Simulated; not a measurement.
**How much do the gradients of Na2CdCl4 depend on the method?**

Cell: a computed structure from the Materials Project (it need not be an observed phase).

```cif
data_Na2CdCl4
_symmetry_space_group_name_H-M 'Pbam'
_symmetry_Int_Tables_number 55
_cell_length_a 7.0048
_cell_length_b 11.9426
_cell_length_c 3.9302
_cell_angle_alpha 90.000
_cell_angle_beta 90.000
_cell_angle_gamma 90.000
loop_
_atom_site_label
_atom_site_type_symbol
_atom_site_symmetry_multiplicity
_atom_site_Wyckoff_symbol
_atom_site_fract_x
_atom_site_fract_y
_atom_site_fract_z
Na Na 4 h 0.0880 0.6835 0.5000
Cd Cd 2 a 0.5000 0.5000 0.0000
Cl7 Cl 4 h 0.7480 0.5438 0.5000
Cl9 Cl 4 g 0.1259 0.2044 0.0000
```

One atom of each set is listed.

First run. All values are calculated (DFT, PBE, plane waves and PAW, scalar-relativistic, 420 eV cutoff, Γ-centred 4×3×7 k-points, Fermi–Dirac smearing 0.02 eV), not measured.

```csv
site,V_zz (10²¹ V/m²),η
Na,0.41,0.81
Cd,-3.70,0.62
Cl7,-6.14,0.25
Cl9,5.67,0.03
```

Second run. The same atoms and settings, except that spin–orbit coupling is included (fully relativistic PAW files).

Problem. Given the first result, estimate the second.

Solution. 

```csv
site,V_zz,η,change of V_zz
Na,0.41,0.81,0.00
Cd,-3.68,0.62,+0.02
Cl7,-6.15,0.25,-0.01
Cl9,5.68,0.03,+0.01
```

No V_zz moves by more than 0.03. In per cent, |V_zz| changes by -1 on Cd, 0 on Cl (all sites that start above 0.5).

Run times: of two timed runs behind this (inputs of 14 atoms), the shorter needed 52 s of wall time and the longer 8.5 min, on one thread of Arm Neoverse V1. Launch command: `dft run input.yaml --threads 1 --pin off --max-ram 2560MiB --backend cpu --events-out ev --progress --plain --runs-dir out`. The hosts were shared, and the program was a development build.
